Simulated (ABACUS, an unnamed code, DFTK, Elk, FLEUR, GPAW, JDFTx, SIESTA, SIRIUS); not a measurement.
## Na2S: 10 runs at one level of theory

```xyz
3
Lattice="0.0000 3.2735 3.2735 3.2735 0.0000 3.2735 3.2735 3.2735 0.0000" Properties=species:S:1:pos:R:3 pbc="T T T"
S     0.0000    0.0000    0.0000
Na    4.9102    4.9102    4.9102
Na    1.6367    1.6367    1.6367
```

Alike in all runs: task equation of state; functional PBEsol; k mesh 7 × 7 × 7; occupations fermi-dirac, width 0.05 eV; no spin polarisation; no spin-orbit coupling.

| program and potentials | plane-wave cutoff (eV) | notes | equilibrium volume (Å³/atom) | bulk modulus (GPa) |
| --- | --- | --- | --- | --- |
| DFTK, PseudoDojo SR PBEsol 0.4.1 standard (PBEsol) | 1197 | - | 22.94 | 29.1 |
| ABACUS, PseudoDojo NC SR 0.4.1 PBEsol standard, plane waves | 1211 | - | 22.93 | 29.4 |
| SIESTA, files PseudoDojo sr-pbesol-0.4.1-standard, DZP (energy shift 0.003 Ry; two zetas on semicore shells) | - | atomic basis; noisy fit | 23.18 | 30.4 |
| Elk, all-electron APW+lo, large basis | - | - | 22.91 | 29.5 |
| JDFTx, PseudoDojo-SR-PBEsol-0.4.1-standard with smoothed tails | 1197 | - | 22.93 | 29.4 |
| GPAW, PAW data sets generated for this functional | 800 | - | 22.98 | 29.8 |
| SIRIUS, all-electron FP-LAPW, apw+lo standard | - | - | 22.90 | 29.3 |
| FLEUR, all-electron, FLAPW | - | - | 22.91 | 29.5 |
| unnamed code, all-electron LAPW, scalar-relativistic | - | - | 22.90 | 29.5 |
| SIRIUS, PseudoDojo 0.4.1 PBEsol standard (scalar relativistic) | 1202 | - | 22.94 | 29.6 |

The equilibrium volume spans 22.90 (SIRIUS, all-electron FP-LAPW, apw+lo standard) to 23.18 Å³/atom (SIESTA, files PseudoDojo sr-pbesol-0.4.1-standard, DZP (energy shift 0.003 Ry; two zetas on semicore shells)), with all-electron results at 22.90 to 22.91. The bulk modulus spans 29.1 (DFTK, PseudoDojo SR PBEsol 0.4.1 standard (PBEsol)) to 30.4 GPa (SIESTA, files PseudoDojo sr-pbesol-0.4.1-standard, DZP (energy shift 0.003 Ry; two zetas on semicore shells)), with all-electron results at 29.3 to 29.5. Rows in atomic bases carry the error of their basis and grid, which can be large.

The functional is the same throughout but for its coding, so the spread measures potentials, basis and numerics; runs on potential files found faulty are left out.

Wall time with 3 atoms in the input: PBEsol equation of state in the unnamed code, 11 s on 2 threads. The times give a sense of scale. The hosts were shared, so the times are rough. The unnamed code was a development build.
